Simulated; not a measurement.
Level of theory: DFT PBEsol, scalar-relativistic, plane waves, PAW.

Cutoff 420 eV; k points 12×12×6 on the computed 5-atom cell (Γ-centred); Gaussian smearing, width 0.05 eV; no spin polarisation.

```
CELL_PARAMETERS angstrom
4.27063 0.00000 0.00000
-2.13531 3.69847 0.00000
0.00000 0.00000 7.40326
ATOMIC_POSITIONS crystal
Ca 0.00000 0.00000 0.00000
Zn 0.33333 0.66667 0.63298
Zn 0.66667 0.33333 0.36702
As 0.33333 0.66667 0.26452
As 0.66667 0.33333 0.73548
```

Task: Is this geometry at equilibrium? Which atom feels the largest force?

Result: It isn't. Atom 5 (As) feels (0.00, 0.00, -0.12) eV/Å, 0.120 eV/Å in size, and symmetry-related atoms feel the same size.

Task: Give all forces and the stress.

Result:
```json
{"atom": "Ca1", "Fx": "0.000", "Fy": "0.000", "Fz": "0.000"}
{"atom": "Zn2", "Fx": "0.000", "Fy": "0.000", "Fz": "-0.033"}
{"atom": "Zn3", "Fx": "0.000", "Fy": "0.000", "Fz": "0.033"}
{"atom": "As4", "Fx": "0.000", "Fy": "0.000", "Fz": "0.120"}
{"atom": "As5", "Fx": "0.000", "Fy": "0.000", "Fz": "-0.120"}
```
Stress (GPa, compression positive):
```
-6.29  0.00  0.00
 0.00 -6.29  0.00
 0.00  0.00 -7.53
```

Cost: the PBEsol single point behind this (5 atoms in its input) took 32 s of wall time on one thread (processor not recorded). The program was a development build.
